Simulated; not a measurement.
Set up this calculation, as the native input.

```
Task                : band structure
Functional          : LDA
Potentials or basis : all-electron LAPW, scalar-relativistic
Cutoff              : 291 eV (chosen from the basis error)
Basis error allowed : 0.002 eV/atom
k mesh              : 7 × 7 × 2
Occupations         : fermi-dirac, width 0.05 eV
Spin                : no spin polarisation
```

Bi2S2O:

```
CELL_PARAMETERS angstrom
3.95410 0.00000 0.00000
0.00000 3.95410 0.00000
0.00000 0.00000 14.05058
ATOMIC_POSITIONS crystal
Bi 0.00000 0.50000 0.41091
Bi 0.50000 0.00000 0.58909
Bi 0.50000 0.00000 0.13350
Bi 0.00000 0.50000 0.86650
S 0.50000 0.00000 0.31251
S 0.00000 0.50000 0.68749
S 0.00000 0.50000 0.10569
S 0.50000 0.00000 0.89431
O 0.50000 0.50000 0.50000
O 0.00000 0.00000 0.50000
```

The cell comes from a database or a generator and needn't be the stable form of this composition.

These files were run (other wordings do the same):

input.yaml

```yaml
crystal:
  lattice:
    - [3.95410139, 0.0, 0.0]
    - [0.0, 3.95410139, 0.0]
    - [0.0, 0.0, 14.05057958]
  atoms:
    - { symbol: Bi, position: [0.0, 0.5, 0.41090686] }
    - { symbol: Bi, position: [0.5, 0.0, 0.58909314] }
    - { symbol: Bi, position: [0.5, 0.0, 0.13350417] }
    - { symbol: Bi, position: [0.0, 0.5, 0.86649583] }
    - { symbol: S, position: [0.5, 0.0, 0.31251248] }
    - { symbol: S, position: [0.0, 0.5, 0.68748752] }
    - { symbol: S, position: [0.0, 0.5, 0.10568659] }
    - { symbol: S, position: [0.5, 0.0, 0.89431341] }
    - { symbol: O, position: [0.5, 0.5, 0.5] }
    - { symbol: O, position: [0.0, 0.0, 0.5] }
kpoints:
  mp_grid: { grid: [7, 7, 2] }
  band_path:
    path:
      - [0.0, 0.0, 0.0]
      - [0.0, 0.5, 0.0]
      - [0.5, 0.5, 0.0]
      - [0.0, 0.0, 0.0]
      - [0.0, 0.0, 0.5]
      - [0.0, 0.5, 0.5]
      - [0.5, 0.5, 0.5]
      - [0.0, 0.0, 0.5]
    npoints: 10
scf:
  occupations: { method: fermi_dirac, width: 0.05 }
hamiltonian:
  xc: lda
  pseudopotentials: { kind: all_electron, lapw: { basis_error: 0.002 } }
output:
  forces: true
  stress: true
  eigenvalues: true
```

Potentials or basis: all-electron LAPW, scalar-relativistic.

Launch:

```bash
$ dft run input.yaml --threads 8 --pin off --max-ram 24576MiB --backend cpu --events-out ev --progress --plain --runs-dir out
```

It gave:

```
Pressure                : -3.4 GPa
Largest force           : 0.099 eV/Å
Band gap on the k mesh  : 1.07 eV, direct
Band gap along the path : 0.90 eV, direct
```

Caveat: spin-orbit coupling is left out, which as a rule narrows the gap of such compounds by several tenths of an eV; the mesh misses the band edges, which the band path finds closer together.

Run time: 53 s on 8 threads of Intel(R) Xeon(R) Platinum 8488C (Sapphire Rapids) (shared host), peak memory 2.7 GiB.
